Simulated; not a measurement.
**What DFT gives for ScCuO₂**

```
Cu Sc O
1.0
     1.63179    2.82634    0.00000
     4.89536   -2.82634    0.00000
     0.00000    0.00000   11.55916
Cu Sc O
4 4 8
Direct
  0.00000 0.33330 0.25000
  0.50000 0.83330 0.25000
  0.49995 0.16665 0.75000
  0.99995 0.66665 0.75000
  0.00000 0.00000 0.50000
  0.50000 0.50000 0.50000
  0.00000 0.00000 0.00000
  0.50000 0.50000 0.00000
  0.00000 0.33330 0.08928
  0.50000 0.83330 0.08928
  0.49995 0.16665 0.58928
  0.99995 0.66665 0.58928
  0.00000 0.33330 0.41072
  0.50000 0.83330 0.41072
  0.00005 0.66665 0.91072
  0.50005 0.16665 0.91072
```

Method: PBE, no spin polarisation; PAW, plane waves to 420 eV, 8×5×3 Γ-centred mesh, gaussian occupations (width 0.0124 eV), atoms fixed.

Q: Which orbitals make up the band edges?

A: Within 0.7 eV of the edges, the states project mainly on Cu d (74 %) and O p (18 %) below the gap and on Sc d (52 %) and Cu s (14 %) above it.

Q: What does the stress say?

A: The pressure is -3.4 GPa (compression positive), so with the atoms held at these fractions the cell would first shrink. The principal stresses -4.9, -2.6, -2.6 GPa differ, so its shape would change too.

Q: Are the atoms at rest?

A: Nearly at rest: the largest force is 0.015 eV/Å.

Q: Is it stable against the elements?

A: -2.36 eV an atom against the elements' usual phases (free molecules for gases, crystals otherwise, with no correction for O₂ or N₂), so it is bound against them; other compounds may still compete. Relaxing would lower it.

Q: What is the band gap?

A: The gap on the k mesh is 2.35 eV; the mesh may miss the band edges, so the true gap of this level can be smaller.

Origin: a database entry at a rescaled volume. Caveats: an odd or shifted mesh can miss the band edges, so this level's true gap may be smaller.

Cost: the run behind this (16 atoms in its input) needed 2.5 min of wall time on one thread (processor not recorded). The program was a development build.
